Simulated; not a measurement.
# ZrB2: the effect of functional

Crystal: ZrB2.

```
Zr B
1.0
     3.12716    0.00000    0.00000
    -1.56358    2.70820    0.00000
     0.00000    0.00000    3.48525
Zr B
1 2
Direct
  0.00000 0.00000 0.00000
  0.66667 0.33333 0.50000
  0.33333 0.66667 0.50000
```

The cell isn't the ideal one: volume scaled by 0.96.

Alike in all runs:

* Program: an electronic-structure code
* Task: single point
* Potentials or basis: all-electron LAPW, scalar-relativistic
* Basis error allowed: 0.002 eV/atom
* k mesh: 10 × 10 × 8
* Occupations: fermi-dirac, width 0.05 eV
* Spin: no spin polarisation

Q: One run gave: pressure 11.7 GPa. Which functional did it use?
A. LDA
B. r2SCAN
C. PBEsol

A: B.

| functional | cutoff | pressure (GPa) |
| --- | --- | --- |
| LDA | 265 eV (chosen from the basis error) | 1.3 |
| PBEsol | 262 eV (chosen from the basis error) | 6.3 |
| r2SCAN | 262 eV (chosen from the basis error) | 11.7 |

Time and hardware: 3 timed runs behind this (inputs of 3 atoms) took 5.1 to 6.3 s of wall time each, on 2 threads of Arm Neoverse V1 or Arm Neoverse V2. The hosts were shared, so the times are rough. The program was a development build.
